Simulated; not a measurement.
**ThSiO4, one structure, two calculations**

Cell: a structure deposited in the COD, its atoms then relaxed with PBE in this cell.

Space group I4_1/amd:1 (No. 141); a = 7.0000, c = 6.3200 Å.

| site | Wyckoff | site symmetry | x | y | z |
| --- | --- | --- | --- | --- | --- |
| Th | 4a | -4m2 | 0.0000 | 0.0000 | 0.0000 |
| Si | 4b | -4m2 | 0.0000 | 0.0000 | 0.5000 |
| O | 16h | .m. | 0.0000 | 0.1794 | 0.3351 |

One atom of each set is listed; the run and its k-mesh use a cell of 12 atoms with edges of 5.87, 5.87, 5.87 Å.

First run. The numbers come from a DFT calculation (PBE, plane waves and PAW, scalar-relativistic, 420 eV cutoff, Γ-centred 5×5×5 k-points, Fermi–Dirac smearing 0.02 eV).

| site | V_zz (10²¹ V/m²) | η |
| --- | --- | --- |
| Th | 0.46 | 0.00 |
| Si | -1.90 | 0.00 |
| O | 4.80 | 0.17 |

Second run. The same atoms and settings, except that the functional is r2SCAN and the cutoff is 500 eV.

**Question.** What does the second run give?

**Answer.** 

```tsv
site	V_zz	η	change of V_zz
Th	0.82	0.00	+0.36
Si	-1.97	0.00	-0.07
O	4.75	0.10	-0.05
```

The largest change of V_zz is on Th, from 0.46 to 0.82. In per cent, |V_zz| changes by +3 on Si, -1 on O (all sites that start above 0.5).

Spin–orbit coupling is left out, which shifts gradients on Th by tens of per cent. The database positions were far from equilibrium, so the relaxed structure may not be the compound's real one.
For the first run: At this cell the PBE pressure is 11 GPa, so with PBE the cell would grow if it were relaxed. The entry's cell may itself be off.
For the second run: At this cell the r2SCAN pressure is 8 GPa, so with r2SCAN the cell would grow if it were relaxed. The largest force is 0.5 eV/Å, so the atoms aren't at the calculated equilibrium and relaxing them would move these values.

Timing: of two timed runs behind this (inputs of 12 atoms), the shorter took 55 s of wall time and the longer 97 s, on one thread of AMD EPYC 7R43 (Zen 3). Launch command: `dft run input.yaml --threads 1 --pin off --max-ram 3072MiB --backend cpu --events-out ev --progress --plain --runs-dir out`. The hosts were shared with other jobs. The program was a development build.
